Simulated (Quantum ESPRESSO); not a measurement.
## AlP in Quantum ESPRESSO: the effect of dispersion

Crystal: AlP.

```
P Al
1.0
     0.00000    2.72550    2.72550
     2.72550    0.00000    2.72550
     2.72550    2.72550    0.00000
P Al
1 1
Direct
  0.75000 0.75000 0.75000
  0.00000 0.00000 0.00000
```

Alike in all runs:

```yaml
Program: Quantum ESPRESSO 7.5
Task: relaxation of cell and atoms
Functional: PBEsol
Potentials_or_basis: PseudoDojo 0.4.1 SR PBE standard
Cutoff: 599 eV
Density_cutoff: 2395 eV
k_mesh: 8 × 8 × 8
Occupations: fermi-dirac, width 0.05 eV
Spin: no spin polarisation
```

Each run relaxes the cell or the atoms first.

```csv
dispersion,relaxed volume (Å³/atom),gap on the mesh (eV)
none,?,?
D3,20.36,1.42
D3(BJ),20.16,1.40
D4,20.25,1.40
rVV10,20.37,1.31
```

Task: What does the run with dispersion none give?

Result: Relaxed volume 20.59 Å³/atom; gap on the mesh 1.44 eV.

Caveats: the potentials were made for another functional, which shifts forces and pressure; the relaxation stopped at its first step, so nothing moved (some runs); rVV10's parameter b was fitted to another functional (some runs).

A k mesh can miss the band edges.

Timing: 5 timed runs behind this (inputs of 2 atoms) needed 10 to 39 s of wall time each (median 30 s), on one thread of Arm Neoverse V1. For example: PBEsol+D4 cell relaxation, 10 s; PBEsol cell relaxation, 28 s; PBEsol+D3 cell relaxation, 30 s; PBEsol+D3(BJ) cell relaxation, 30 s. Each time covers all that its run computed. The hosts were shared with other jobs.
